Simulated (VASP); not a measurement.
# CdO (Monteponite) (Fm-3m) in VASP: further runs, part 2 of 2

VASP 6.6.1.

### Step 4. Band structure, TB-mBJ, spin-orbit coupling, no magnetisation

File POSCAR:

```
CdO                                     
1.0
    0.0000000000      2.3523961157      2.3523961157
    2.3523961157      0.0000000000      2.3523961157
    2.3523961157      2.3523961157      0.0000000000
  Cd              O             
     1     1
Direct
     0.0000000000000000    0.0000000000000000    0.0000000000000000
     0.5000000000000000    0.5000000000000000    0.5000000000000000
```

File INCAR.step1:

```
ALGO = Normal
EDIFF = 1E-5
ENCUT = 520
GGA = PE
GGA_COMPAT = F
ISIF = 2
ISMEAR = 0
KPAR = 4
LASPH = T
LCHARG = F
LORBIT = 11
LREAL = F
LSORBIT = T
LWAVE = T
MAGMOM = 0 0 0 0 0 0
NELM = 80
PREC = Accurate
SIGMA = 0.03
```

File INCAR.step2:

```
ALGO = Normal
EDIFF = 1E-6
ENCUT = 520
GGA_COMPAT = F
ISIF = 2
ISMEAR = 0
ISTART = 1
KPAR = 4
LASPH = T
LCHARG = F
LORBIT = 11
LREAL = F
LSORBIT = T
LWAVE = F
MAGMOM = 0 0 0 0 0 0
METAGGA = MBJ
NELM = 80
PREC = Accurate
SIGMA = 0.03
```

File KPOINTS:

```
k-points
0
Gamma
  12 12 12
```

KPOINTS_OPT is that of step 3.

Potentials or basis: VASP PAW PBE potentials, release 64 (Cd, O).

Command:

```console
> cat potpaw_PBE.64/Cd/POTCAR potpaw_PBE.64/O/POTCAR > POTCAR
> cp INCAR.step1 INCAR
> mpirun -np 4 vasp_ncl > vasp.out
> cp INCAR.step2 INCAR
> mpirun -np 4 vasp_ncl > vasp.out
```

OUTCAR:

```text
EDIFF = 1E-6
   ENCUT = 520
   ISIF = 2
   ISMEAR = 0
   ISTART = 1
   LASPH = T
   LORBIT = 11
   LREAL = F
   LSORBIT = T
   METAGGA = MBJ
   NELM = 80
   PREC = Accurate

 ion  position               nearest neighbor table
   1  0.000  0.000  0.000-   2 2.35   2 2.35   2 2.35   2 2.35   2 2.35   2 2.35
   2  0.500  0.500  0.500-   1 2.35   1 2.35   1 2.35   1 2.35   1 2.35   1 2.35

  LATTYP: Found a face centered cubic cell.
 ALAT       =     4.7047922314

  Lattice vectors:

 A1 = (   0.0000000000,   2.3523961157,   2.3523961157)
 A2 = (   2.3523961157,   0.0000000000,   2.3523961157)
 A3 = (   2.3523961157,   2.3523961157,   0.0000000000)

Analysis of symmetry for initial positions (statically):
=====================================================================
 Subroutine PRICEL returns:
 Original cell was already a primitive cell.

 Routine SETGRP: Setting up the symmetry group for a
 face centered cubic supercell.

[... 937 lines left out ...]
 l=   3
     0.0000000     0.0000000     0.0000000     0.0000000     0.0000000     0.0000000     0.0000000
     0.0000000     0.0000000     0.0000000     0.0000000     0.0000000     0.0000000     0.0000000
     0.0000000     0.0000000     0.0000000     0.0000000     0.0000000     0.0000000     0.0000000
     0.0000000     0.0000000     0.0000000     0.0000000     0.0000000     0.0000000     0.0000000
     0.0000000     0.0000000     0.0000000     0.0000000     0.0000000     0.0000000     0.0000000
     0.0000000     0.0000000     0.0000000     0.0000000     0.0000000     0.0000000     0.0000000
     0.0000000     0.0000000     0.0000000     0.0000000     0.0000000     0.0000000     0.0000000

 Ion:    2  E_soc:     -0.0002947
 l=   1
     0.0000000    -0.0000491    -0.0000491
    -0.0000491     0.0000000    -0.0000491
    -0.0000491    -0.0000491     0.0000000
 l=   2
     0.0000000     0.0000000     0.0000000     0.0000000     0.0000000
     0.0000000     0.0000000     0.0000000     0.0000000     0.0000000
     0.0000000     0.0000000     0.0000000     0.0000000     0.0000000
     0.0000000     0.0000000     0.0000000     0.0000000     0.0000000
     0.0000000     0.0000000     0.0000000     0.0000000     0.0000000
 l=   3
     0.0000000     0.0000000     0.0000000     0.0000000     0.0000000     0.0000000     0.0000000
     0.0000000     0.0000000     0.0000000     0.0000000     0.0000000     0.0000000     0.0000000
     0.0000000     0.0000000     0.0000000     0.0000000     0.0000000     0.0000000     0.0000000
     0.0000000     0.0000000     0.0000000     0.0000000     0.0000000     0.0000000     0.0000000
     0.0000000     0.0000000     0.0000000     0.0000000     0.0000000     0.0000000     0.0000000
     0.0000000     0.0000000     0.0000000     0.0000000     0.0000000     0.0000000     0.0000000
     0.0000000     0.0000000     0.0000000     0.0000000     0.0000000     0.0000000     0.0000000

 total charge

# of ion       s       p       d       tot
------------------------------------------
    1        0.237   0.209   9.649  10.095
    2        1.621   3.569   0.000   5.190
--------------------------------------------------
tot          1.858   3.779   9.649  15.285

 magnetization (x)

# of ion       s       p       d       tot
------------------------------------------
    1        0.000  -0.000   0.000  -0.000
    2       -0.000   0.000   0.000  -0.000
--------------------------------------------------
tot          0.000  -0.000   0.000  -0.000

 magnetization (y)

# of ion       s       p       d       tot
------------------------------------------
    1        0.000   0.000   0.000   0.000
    2        0.000   0.000   0.000   0.000
--------------------------------------------------
tot          0.000   0.000   0.000   0.000

 magnetization (z)

# of ion       s       p       d       tot
------------------------------------------
    1        0.000   0.000   0.000   0.000
    2        0.000   0.000   0.000   0.000
--------------------------------------------------
tot          0.000   0.000   0.000   0.000
```

OUTCAR.step1:

```text
EDIFF = 1E-5
   ENCUT = 520
   GGA = PE
   ISIF = 2
   ISMEAR = 0
   LASPH = T
   LORBIT = 11
   LREAL = F
   LSORBIT = T
[... 1002 lines left out ...]
tot         -0.000  -0.000   0.000  -0.000

 magnetization (y)

# of ion       s       p       d       tot
------------------------------------------
    1       -0.000   0.000   0.000  -0.000
    2        0.000  -0.000   0.000  -0.000
--------------------------------------------------
tot         -0.000  -0.000   0.000  -0.000

 magnetization (z)

# of ion       s       p       d       tot
------------------------------------------
    1       -0.000  -0.000   0.000  -0.000
    2       -0.000   0.000   0.000   0.000
--------------------------------------------------
tot         -0.000   0.000   0.000  -0.000
```

OSZICAR.step1:

```text
N       E                     dE             d eps       ncg     rms          rms(c)
DAV:   1     0.149378112046E+03    0.14938E+03   -0.10166E+04  3816   0.144E+03
DAV:   2    -0.216993948359E+01   -0.15155E+03   -0.14351E+03  4026   0.381E+02
DAV:   3    -0.949831215761E+01   -0.73284E+01   -0.72816E+01  4274   0.920E+01
DAV:   4    -0.953749476275E+01   -0.39183E-01   -0.39156E-01  3962   0.660E+00
DAV:   5    -0.953759960287E+01   -0.10484E-03   -0.10484E-03  4044   0.327E-01    0.106E+01
DAV:   6    -0.771966213023E+01    0.18179E+01   -0.50289E+00  4870   0.486E+01    0.917E+00
DAV:   7    -0.774937927861E+01   -0.29717E-01   -0.11481E+00  3786   0.119E+01    0.477E+00
DAV:   8    -0.773575562534E+01    0.13624E-01   -0.15287E-01  3876   0.403E+00    0.983E-01
DAV:   9    -0.772552740095E+01    0.10228E-01   -0.22891E-02  4546   0.214E+00    0.166E-01
DAV:  10    -0.772575316226E+01   -0.22576E-03   -0.21367E-03  3808   0.532E-01    0.802E-02
DAV:  11    -0.772578285312E+01   -0.29691E-04   -0.54894E-05  3934   0.828E-02    0.306E-02
DAV:  12    -0.772580049585E+01   -0.17643E-04   -0.36164E-05  3858   0.669E-02    0.186E-02
DAV:  13    -0.772579786915E+01    0.26267E-05   -0.68071E-06  2512   0.315E-02
   1 F= -.77257979E+01 E0= -.77257793E+01  d E =-.372060E-04  mag=     0.0000     0.0000     0.0000
```

It took 2.6 min on 4 MPI ranks of Intel Xeon 6975P-C (Granite Rapids), shared host; peak memory 0.36 GiB.

Results:

```
Valence electrons inside the program's atomic spheres : Cd 10.10; O 5.19
```

Caveat: the PAW data sets were made with another functional, which shifts forces and pressure a little.

### Step 5. Optical spectrum, PBE

File INCAR:

```
PREC = Accurate
ENCUT = 520
EDIFF = 1E-6
ISMEAR = 0
SIGMA = 0.03
LREAL = False
LASPH = True
NELM = 80
ALGO = Normal
ISIF = 2
LWAVE = False
LCHARG = False
GGA = PE
LOPTICS = True
NBANDS = 33
NEDOS = 1000
CSHIFT = 0.05
KPAR = 4
```

File KPOINTS:

```
regular mesh
0
Gamma
  12 12 12
```

POSCAR is that of step 4.

Potentials or basis: VASP PAW PBE potentials, release 64 (Cd, O).

Command:

```console
> cat potpaw_PBE.64/Cd/POTCAR potpaw_PBE.64/O/POTCAR > POTCAR
> mpirun -np 4 vasp_std > vasp.out
```

OUTCAR:

```text
PREC = Accurate
   ENCUT = 520
   EDIFF = 1E-6
   ISMEAR = 0
   LREAL = False
   LASPH = True
   NELM = 80
   ISIF = 2
   GGA = PE

 ion  position               nearest neighbor table
   1  0.000  0.000  0.000-   2 2.35   2 2.35   2 2.35   2 2.35   2 2.35   2 2.35
   2  0.500  0.500  0.500-   1 2.35   1 2.35   1 2.35   1 2.35   1 2.35   1 2.35

  LATTYP: Found a face centered cubic cell.
 ALAT       =     4.7047922314

  Lattice vectors:

 A1 = (   0.0000000000,   2.3523961157,   2.3523961157)
[... 807 lines left out ...]
     0.00000    -0.00000    -0.00000    -0.00000     0.00000    -0.00000     0.00000
     0.83718     0.00000     0.00000     0.00000    -0.00000    -0.00000    -0.00000
     1.67436     0.51215     0.51215     0.51215    -0.00000    -0.00000    -0.00000
     2.51153     7.73199     7.73199     7.73199    -0.00000    -0.00000    -0.00000
     3.34871     4.53183     4.53183     4.53183    -0.00000     0.00000    -0.00000
     4.18589     4.84431     4.84431     4.84431     0.00000     0.00000    -0.00000
[... 92 lines left out ...]
    82.04343     0.00000     0.00000     0.00000    -0.00000    -0.00000    -0.00000
    82.88061     0.00000     0.00000     0.00000    -0.00000    -0.00000    -0.00000

  frequency dependent      REAL DIELECTRIC FUNCTION (independent particle, no local field effects) density-density
     E(ev)        X           Y           Z          XY          YZ          ZX
  --------------------------------------------------------------------------------------------------------------
     0.00000     6.67405     6.67405     6.67405    -0.00000    -0.00000    -0.00000
     0.83718     7.11059     7.11059     7.11059    -0.00000    -0.00000    -0.00000
     1.67436     4.11004     4.11004     4.11004    -0.00000     0.00000     0.00000
     2.51153     7.24005     7.24005     7.24005    -0.00000    -0.00000    -0.00000
     3.34871     5.69973     5.69973     5.69973     0.00000     0.00000    -0.00000
     4.18589     6.84221     6.84221     6.84221     0.00000     0.00000     0.00000
[... 92 lines left out ...]
    82.04343     0.87070     0.87070     0.87070    -0.00000     0.00000     0.00000
    82.88061     0.87401     0.87401     0.87401    -0.00000     0.00000     0.00000

  frequency dependent IMAGINARY DIELECTRIC FUNCTION (independent particle, no local field effects) current-current
     E(ev)      X         Y         Z        XY        YZ        ZX
  --------------------------------------------------------------------------------------------------------------
     0.00000     0.00000     0.00000     0.00000    -0.00000    -0.00000     0.00000
     0.83718     0.00000     0.00000     0.00000     0.00000     0.00000     0.00000
     1.67436     0.46353     0.46353     0.46353     0.00000     0.00000    -0.00000
     2.51153     7.59995     7.59995     7.59995     0.00000     0.00000     0.00000
     3.34871     4.53263     4.53263     4.53263     0.00000    -0.00000     0.00000
     4.18589     4.86097     4.86097     4.86097    -0.00000    -0.00000     0.00000
[... 92 lines left out ...]
    82.04343     0.00000     0.00000     0.00000     0.00000     0.00000    -0.00000
    82.88061     0.00000     0.00000     0.00000     0.00000     0.00000    -0.00000

  frequency dependent      REAL DIELECTRIC FUNCTION (independent particle, no local field effects) current-current
     E(ev)        X           Y           Z          XY          YZ          ZX
  --------------------------------------------------------------------------------------------------------------
     0.00000     6.67247     6.67247     6.67247    -0.00000    -0.00000    -0.00000
     0.83718     7.10317     7.10317     7.10317    -0.00000    -0.00000    -0.00000
     1.67436     3.93948     3.93948     3.93948    -0.00000    -0.00000     0.00000
     2.51153     7.01619     7.01619     7.01619     0.00000    -0.00000    -0.00000
     3.34871     5.57400     5.57400     5.57400     0.00000     0.00000    -0.00000
     4.18589     6.72008     6.72008     6.72008     0.00000     0.00000    -0.00000
[... 92 lines left out ...]
    82.04343     0.87070     0.87070     0.87070    -0.00000     0.00000    -0.00000
    82.88061     0.87401     0.87401     0.87401    -0.00000     0.00000    -0.00000
```

stdout:

```text
POSCAR found type information on POSCAR CdO
 POSCAR found :  2 types and       2 ions
 scaLAPACK will be used
 LDA part: xc-table for (Slater+PW92), standard interpolation
 POSCAR, INCAR and KPOINTS ok, starting setup
 FFT: planning ... GRIDC
 FFT: planning ... GRID_SOFT
 FFT: planning ... GRID
 WAVECAR not read
 entering main loop
 optical routines
 imaginary and real dielectric function
 recalculating local potential from charge density
 direction            1
 direction            2
 direction            3
```

It took 9.6 s on 4 MPI ranks of Intel Xeon 6975P-C (Granite Rapids), shared host; peak memory 0.23 GiB.

Results:

```
Free energy            : -7.7007 eV
Pressure               : 7.0 GPa
Band gap on the k mesh : none (metal or under the smearing width)
```

Dielectric function (mean over the directions given):
| energy (eV) | real part | imaginary part |
| --- | --- | --- |
| 0.25 | 6.71 | 0.00 |
| 0.92 | 7.23 | 0.00 |
| 1.59 | 7.59 | 15.70 |
| 2.26 | 6.36 | 0.00 |
| 2.93 | 3.03 | 0.01 |
| 3.60 | 3.41 | 3.86 |
| 4.27 | 3.95 | 12.25 |
| 4.94 | 2.61 | 3.25 |
| 5.61 | 2.84 | 0.77 |
| 6.28 | 4.66 | 5.03 |
| 7.03 | 0.19 | 3.60 |
| 7.70 | 2.46 | 1.52 |
| 8.37 | 2.91 | 3.59 |
| 9.04 | 1.02 | 2.15 |
| 9.71 | 1.39 | 1.06 |
| 10.38 | 2.33 | 2.04 |
| 11.05 | 1.56 | 2.29 |
| 11.72 | 0.74 | 7.11 |
| 12.39 | -0.25 | 1.64 |
| 13.06 | -1.47 | 3.39 |
| 13.81 | -0.22 | 1.68 |
| 14.48 | 0.28 | 2.94 |
| 15.15 | -0.18 | 1.45 |
| 15.82 | 0.32 | 1.31 |
| 16.49 | 0.37 | 0.96 |
| 17.16 | 0.25 | 0.73 |
| 17.83 | 0.48 | 0.98 |
| 18.50 | 0.51 | 1.89 |
| 19.17 | 0.08 | 1.33 |
| 19.92 | 0.28 | 0.95 |

Caveat: independent-particle spectra lack excitons; the intraband (Drude) part of a metal's response may be missing; this crystal is a semiconductor, whose small gap the functional closes, so the metal is an error of the method.

### Step 6. Summary

| task | level | spin | gap on the mesh (eV) | pressure (GPa) |
| --- | --- | --- | --- | --- |
| band structure | PBE | SOC, no magnetisation | - | 7.0 |
| band structure | TB-mBJ | off | 1.42 | - |
| band structure | TB-mBJ | SOC, no magnetisation | - | - |
| optical spectrum | PBE | off | none | 7.0 |

Alike in all rows: potentials or basis VASP PAW PBE potentials, release 64 (Cd, O); cell as given; k mesh 12 × 12 × 12; cutoff (eV) 520; smearing gaussian 0.03 eV.

Caveats: the PAW data sets were made with another functional, which shifts forces and pressure a little (some runs); independent-particle spectra lack excitons (some runs); the intraband (Drude) part of a metal's response may be missing (some runs); this crystal is a semiconductor, whose small gap the functional closes, so the metal is an error of the method (some runs).

Total energies depend on the potentials used, so only differences within one code and one set of settings carry meaning.
